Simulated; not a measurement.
A run of the program:

File input.yaml:

```yaml
crystal:
  lattice:
    - [2.8214747274, 0.0, 0.0]
    - [-1.4107373637, 2.44346879, 0.0]
    - [0.0, 0.0, 4.527088]
  atoms:
    - { symbol: Pt, position: [0.3333333333, 0.6666666667, 0.5] }
    - { symbol: Mo, position: [0.6666666667, 0.3333333333, 0.0] }
hamiltonian:
  xc: revpbe
  pseudopotentials: { kind: paw }
kpoints:
  mp_grid: { grid: [11, 11, 6] }
scf:
  occupations: { method: fermi_dirac, width: 0.05 }
output:
  forces: true
  stress: true
  eigenvalues: true
relax:
  f_tol: 0.01
  max_steps: 40
  cell: { stress_tol: 0.05 }
```

Potentials or basis: built-in PAW.

Command:

```bash
$ dft run input.yaml --threads 2 --pin off --max-ram 5632MiB --backend cpu --events-out ev --progress --plain --runs-dir out
```

Hardware: 2 threads of Arm Neoverse V2, on a shared host.

Task: Estimate the wall time of this run.

Result: It took 11 s on 2 threads of Arm Neoverse V2, with other jobs on the host, peak memory 0.35 GiB. Counts: scf iterations 40, plane waves 615, k points 64, bands 20, ion steps 6.
